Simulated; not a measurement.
## CdCl$_{2}$: stiffness from a series of strains

```
CELL_PARAMETERS angstrom
1.92673 1.11240 5.81921
-1.92673 1.11240 5.81921
0.00000 -2.22479 5.81921
ATOMIC_POSITIONS crystal
Cd 0.00000 0.00000 0.00000
Cl 0.75000 0.75000 0.75000
Cl 0.25000 0.25000 0.25000
```

Atom numbers follow the list: Cd1, Cl2, Cl3.

Conventional cell: a = 3.853 Å, b = 3.853 Å, c = 17.458 Å, α = 90.00°, β = 90.00°, γ = 120.00°. Cd (atom 1) is surrounded by 6 Cl at 2.66 Å. Cl (atom 2) is surrounded by 3 Cd at 2.66 Å.

The cell is COD entry 1011332, as deposited and not checked against the literature; nothing was relaxed. It is an old determination, and later ones may differ.

All numbers below come from DFT, PBEsol, all-electron LAPW, scalar-relativistic.

Settings: a Γ-centred 8×8×8 k mesh, Fermi–Dirac smearing of 0.02 eV, basis error target 1 meV/atom, no spin polarisation.

The strain is applied along the Cartesian axes of the cell as listed (the other components stay zero). Fractional coordinates are held (clamped ions).

σ is the change of stress from the unstrained cell, whose pressure is -1.43 GPa (positive in compression); in σ tension is positive, so slopes are stress–strain coefficients at that pressure.

Only quantities that a quadratic follows smoothly over the whole series are listed; rougher ones are left out.

| εxx = εyy | σzz (GPa) | σxx (GPa) |
| --- | --- | --- |
| -0.0200 | -1.57 | -2.43 |
| 0.0000 | 0.00 | 0.00 |
| 0.0100 | 0.64 | 1.04 |
| 0.0200 | 1.21 | 1.97 |

**Question.** Fit the series and read off the stiffness at zero strain.

**Answer.** Least-squares fits y = p0 + p1 x + p2 x² to the rows give σzz (GPa): p1 = 69.4, p2 = -440; σxx (GPa): p1 = 110, p2 = -570. So C13 + C23 = 69 GPa and C11 + C12 = 110 GPa, for these axes.

**Question.** One run, at εxx = εyy = -0.0100, is withheld. Predict its row.

**Answer.** The fits give -0.74, -1.16; the run gave -0.74, -1.15.

Timing: 5 timed runs behind this (inputs of 3 atoms) took 27 to 41 s of wall time each (median 41 s), on one thread of Arm Neoverse V1 or Intel Xeon 6975P-C (Granite Rapids). Launch command: `dft run input.yaml --threads 1 --pin off --max-ram 4096MiB --backend cpu --events-out ev --progress --plain --runs-dir out`. The hosts were shared with other jobs. The program was a development build.
